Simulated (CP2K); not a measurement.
# Mn (P6_3/mmc) in CP2K: further runs, part 2 of 2

CP2K 2026.2. The steps go on from the part before.

## Step 5: Single point, PBE

Input file mn_scf.inp:

```
&GLOBAL
  PROJECT mn_scf
  RUN_TYPE ENERGY_FORCE
  PRINT_LEVEL LOW
&END GLOBAL
&FORCE_EVAL
  METHOD QS
  STRESS_TENSOR ANALYTICAL
  &DFT
    BASIS_SET_FILE_NAME BASIS_MOLOPT
    POTENTIAL_FILE_NAME GTH_POTENTIALS
    &MGRID
      CUTOFF 500
      REL_CUTOFF 60
      NGRIDS 4
    &END MGRID
    &QS
      METHOD GPW
      EPS_DEFAULT 1.0E-10
    &END QS
    &KPOINTS
      SCHEME MONKHORST-PACK 9 9 5
      GAMMA_CENTERED T
      SYMMETRY T
      SYMMETRY_BACKEND SPGLIB
    &END KPOINTS
    &SCF
      SCF_GUESS ATOMIC
      EPS_SCF 1.0E-6
      MAX_SCF 100
      ADDED_MOS 26
      CHOLESKY OFF
      EPS_EIGVAL 1.0E-7
      &DIAGONALIZATION ON
        ALGORITHM STANDARD
      &END DIAGONALIZATION
      &MIXING ON
        METHOD BROYDEN_MIXING
        ALPHA 0.4
        BETA 1.5
        NBUFFER 8
      &END MIXING
      &SMEAR ON
        METHOD FERMI_DIRAC
        ELECTRONIC_TEMPERATURE [K] 580.226
      &END SMEAR
    &END SCF
    &XC
      &XC_FUNCTIONAL
        &GGA_X_PBE
        &END GGA_X_PBE
        &GGA_C_PBE
        &END GGA_C_PBE
      &END XC_FUNCTIONAL
    &END XC
    &PRINT
      &KPOINTS ON
      &END KPOINTS
      &MULLIKEN ON
      &END MULLIKEN
      &MO ON
        ENERGIES T
        OCCUPATION_NUMBERS T
        &EACH
          QS_SCF 0
        &END EACH
        ADD_LAST NUMERIC
      &END MO
      &LOWDIN ON
      &END LOWDIN
      &HIRSHFELD ON
        SHAPE_FUNCTION DENSITY
      &END HIRSHFELD
    &END PRINT
  &END DFT
  &SUBSYS
    &CELL
      A 4.9672915410 0.0000000000 0.0000000000
      B -1.2418228853 2.1509003313 0.0000000000
      C 0.0000000000 0.0000000000 4.0261950000
      PERIODIC XYZ
    &END CELL
    &COORD
      Mn  -0.0000000004 1.4339335543 1.0065487500
      Mn  2.4836457701 1.4339335543 1.0065487500
      Mn  1.2418228856 0.7169667770 3.0196462500
      Mn  3.7254686556 0.7169667770 3.0196462500
    &END COORD
    &KIND Mn
      BASIS_SET DZVP-MOLOPT-SR-GTH-q15
      POTENTIAL GTH-PBE-q15
    &END KIND
    &PRINT
      &ATOMIC_COORDINATES ON
      &END ATOMIC_COORDINATES
      &CELL ON
      &END CELL
      &SYMMETRY ON
      &END SYMMETRY
    &END PRINT
  &END SUBSYS
  &PRINT
    &FORCES ON
    &END FORCES
    &STRESS_TENSOR ON
    &END STRESS_TENSOR
  &END PRINT
&END FORCE_EVAL
```

Potentials or basis: GTH_POTENTIALS Mn GTH-PBE-q15; DZVP-MOLOPT-SR-GTH basis.

Command:

```
> OMP_NUM_THREADS=1 cp2k.psmp -i mn_scf.inp -o mn_scf.out
```

mn_scf.out:

```text

 CP2K| version string:                                       CP2K version 2026.2
 CP2K| Input file name                                                mn_scf.inp

 GLOBAL| Force Environment number                                              1
 GLOBAL| Basis set file name                                        BASIS_MOLOPT
 GLOBAL| Potential file name                                      GTH_POTENTIALS
 GLOBAL| MM Potential file name                                     MM_POTENTIAL
 GLOBAL| Coordinate file name                                      __STD_INPUT__
 GLOBAL| Method name                                                        CP2K
 GLOBAL| Project name                                                     mn_scf
 GLOBAL| Run type                                                   ENERGY_FORCE
 GLOBAL| FFT library                                                       FFTW3
 GLOBAL| Diagonalization library                                       ScaLAPACK
 GLOBAL| Cholesky decomposition library                                ScaLAPACK
 GLOBAL| DGEMM library                                                      BLAS
 GLOBAL| Direct generalized diagonalization requested                          F
 GLOBAL| Matrix multiplication library                                 ScaLAPACK
 GLOBAL| Global print level                                                  LOW
 GLOBAL| Total number of message passing processes                             1
 GLOBAL| Number of threads for this process                                    1
 GLOBAL| CPU model name                                                  UNKNOWN

 CELL| Volume [angstrom^3]:                                            43.016467
 CELL| Vector a [angstrom]:       4.967     0.000     0.000   |a| =     4.967292
 CELL| Vector b [angstrom]:      -1.242     2.151     0.000   |b| =     2.483646
 CELL| Vector c [angstrom]:       0.000     0.000     4.026   |c| =     4.026195
 CELL| Angle (b,c), alpha [degree]:                                    90.000000
 CELL| Angle (a,c), beta  [degree]:                                    90.000000
 CELL| Angle (a,b), gamma [degree]:                                   120.000000
 CELL| Numerically orthorhombic:                                              NO
 CELL| Periodicity                                                           XYZ

 CELL_REF| Volume [angstrom^3]:                                        43.016467
 CELL_REF| Vector a [angstrom     4.967     0.000     0.000   |a| =     4.967292
 CELL_REF| Vector b [angstrom    -1.242     2.151     0.000   |b| =     2.483646
 CELL_REF| Vector c [angstrom     0.000     0.000     4.026   |c| =     4.026195
 CELL_REF| Angle (b,c), alpha [degree]:                                90.000000
 CELL_REF| Angle (a,c), beta  [degree]:                                90.000000
 CELL_REF| Angle (a,b), gamma [degree]:                               120.000000
 CELL_REF| Numerically orthorhombic:                                          NO
 CELL_REF| Periodicity                                                       XYZ

 GENERATE|  Preliminary Number of Bonds generated:                             0
 GENERATE|  Achieved consistency in connectivity generation.

 *******************************************************************************
 *******************************************************************************
 **            Copyright (C) by CP2K developers group (2000-2026)             **
 *******************************************************************************

 TOTAL NUMBERS AND MAXIMUM NUMBERS

  Total number of            - Atomic kinds:                                   1
                             - Atoms:                                          4
                             - Shell sets:                                     4
                             - Shells:                                        32
[... 119 lines left out ...]
     5 Broy./Diag. 0.40E+00    6.3     0.00020357      -416.4332719372  7.17E-03
     6 Broy./Diag. 0.40E+00    6.2     0.00024838      -416.4353254016 -2.05E-03
     7 Broy./Diag. 0.40E+00    6.2     0.00006807      -416.4366222950 -1.30E-03
     8 Broy./Diag. 0.40E+00    6.2     0.00002817      -416.4364509617  1.71E-04
     9 Broy./Diag. 0.40E+00    6.2     0.00005558      -416.4365177557 -6.68E-05
    10 Broy./Diag. 0.40E+00    6.2     0.00004477      -416.4364330489  8.47E-05
    11 Broy./Diag. 0.40E+00    6.2     0.00000533      -416.4364707373 -3.77E-05
    12 Broy./Diag. 0.40E+00    6.3     0.00000435      -416.4364700092  7.28E-07
    13 Broy./Diag. 0.40E+00    6.3     0.00000051      -416.4364661914  3.82E-06

  *** SCF run converged in    13 steps ***

  Electronic density on regular grids:        -59.9999999705        0.0000000295
  Core density on regular grids:               59.9999999983       -0.0000000017
  Total charge density on r-space grids:        0.0000000279
  Total charge density g-space grids:           0.0000000279

  Overlap energy of the core charge distribution:               0.00000000000000
  Self energy of the core charge distribution:               -695.57619889449415
  Core Hamiltonian energy:                                    191.07796118190780
  Hartree energy:                                             134.32898882254949
  Exchange-correlation energy:                                -46.26567327983046
  Electronic entropic energy:                                  -0.00154402197880
  Fermi energy:                                                 0.56733821508896

  Total energy:                                              -416.43646619139901
  Total energy (extrapolated to T->0):                       -416.43569418040960

 MO| EIGENVALUES AND OCCUPATION NUMBERS FOR K POINT 1
 MO|
 MO|  Index      Eigenvalue [a.u.]        Eigenvalue [eV]             Occupation
 MO|      1              -2.433804             -66.227171               2.000000
 MO|      2              -2.433062             -66.206974               2.000000
 MO|      3              -2.433061             -66.206952               2.000000
 MO|      4              -2.432683             -66.196659               2.000000
 MO|      5              -1.191994             -32.435806               2.000000
 MO|      6              -1.191456             -32.421179               2.000000
[... 854 lines left out ...]
 MO|     55               1.611353              43.847150               0.000000
 MO|     56               1.628280              44.307760               0.000000
 MO| Sum:                                                              60.037984
 MO| E(Fermi):            0.567338 a.u.         15.438058 eV

 [... the levels of further k-points ...]

 !-----------------------------------------------------------------------------!
                     Mulliken Population Analysis

 #  Atom  Element  Kind  Atomic population                           Net charge
       1     Mn       1         15.000000                             -0.000000
       2     Mn       1         15.000000                             -0.000000
       3     Mn       1         15.000000                              0.000000
       4     Mn       1         15.000000                             -0.000000
 # Total charge                             60.000000                 -0.000000

 !-----------------------------------------------------------------------------!

 !-----------------------------------------------------------------------------!
                           Hirshfeld Charges

  #Atom  Element  Kind  Ref Charge     Population                    Net charge
      1       Mn     1      15.000         15.000                        -0.000
      2       Mn     1      15.000         15.000                        -0.000
      3       Mn     1      15.000         15.000                        -0.000
      4       Mn     1      15.000         15.000                        -0.000

  Total Charge                                                           -0.000
 !-----------------------------------------------------------------------------!

 LOWDIN POPULATION ANALYSIS

 #  Atom  Element  Kind  Atomic population                           Net charge
       1     Mn       1         15.000000                             -0.000000
       2     Mn       1         15.000000                             -0.000000
       3     Mn       1         15.000000                              0.000000
       4     Mn       1         15.000000                             -0.000000
 # Total charge                             60.000000                 -0.000000

 ENERGY| Total FORCE_EVAL ( QS ) energy [hartree]           -416.436470301981387

 FORCES| Atomic forces [hartree/bohr]
 FORCES|   Atom     x               y               z               |f|
 FORCES|      1 -1.04611982E-05 -5.99045639E-06  5.27148725E-09   1.20549685E-05
 FORCES|      2 -1.04617338E-05 -5.99081053E-06  5.28130641E-09   1.20556092E-05
 FORCES|      3  1.04616804E-05  5.99073958E-06 -5.27089401E-09   1.20555276E-05
 FORCES|      4  1.04612691E-05  5.99052685E-06 -5.28185647E-09   1.20550649E-05
 FORCES| Sum     1.73829245E-11 -5.00919835E-13  4.31860813E-14
 FORCES| Total atomic force                                       1.73901941E-11

 STRESS| Analytical stress tensor [bar]
 STRESS|                        x                   y                   z
 STRESS|      x       -2.62440917763E+04   4.59191740921E+02   3.99793324307E-03
 STRESS|      y        4.59191740921E+02  -2.67517746016E+04   2.30849555206E-03
 STRESS|      z        3.99793324307E-03   2.30849555206E-03  -4.07588739666E+04
 STRESS| 1/3 Trace                                            -3.12515801149E+04
 STRESS| Determinant                                          -2.86072340370E+13

 STRESS| Eigenvectors and eigenvalues of the analytical stress tensor [bar]
 STRESS|                        1                   2                   3
 STRESS| Eigenvalues  -4.07588739666E+04  -2.70226164436E+04  -2.59732499343E+04
 STRESS|      x          -0.000000270505     -0.508035756290      0.861335979935
 STRESS|      y          -0.000000155941      0.861335979935      0.508035756290
 STRESS|      z           1.000000000000     -0.000000003109      0.000000312220
```

Wall time 99 s (1 thread of Arm Neoverse V2, shared host); peak memory 0.45 GiB.

Results:

```yaml
Free_energy: -11331.8126 eV
Pressure: -3.1 GPa
Band_gap_on_the_k_mesh: none (metal or under the smearing width)
```

Stress tensor (GPa, compression positive):
```
-2.62  0.05  0.00
 0.05 -2.68  0.00
 0.00  0.00 -4.08
```

Levels at points of the mesh, in eV from the Fermi level:
```
           k point  band 26  band 27  band 28  band 29  band 30  band 31  band 32  band 33  band 34  band 35
(0.00, 0.00, 0.00)    -0.94    -0.94    -0.47    -0.47    -0.42     0.06     0.06     0.73     1.63     1.63
```

Caveat: the basis of atomic orbitals isn't converged, which shifts pressures, moduli and gaps; the run has no spin polarisation. Spin polarisation is off, so any magnetic state and its effect on volume and gap are missing.
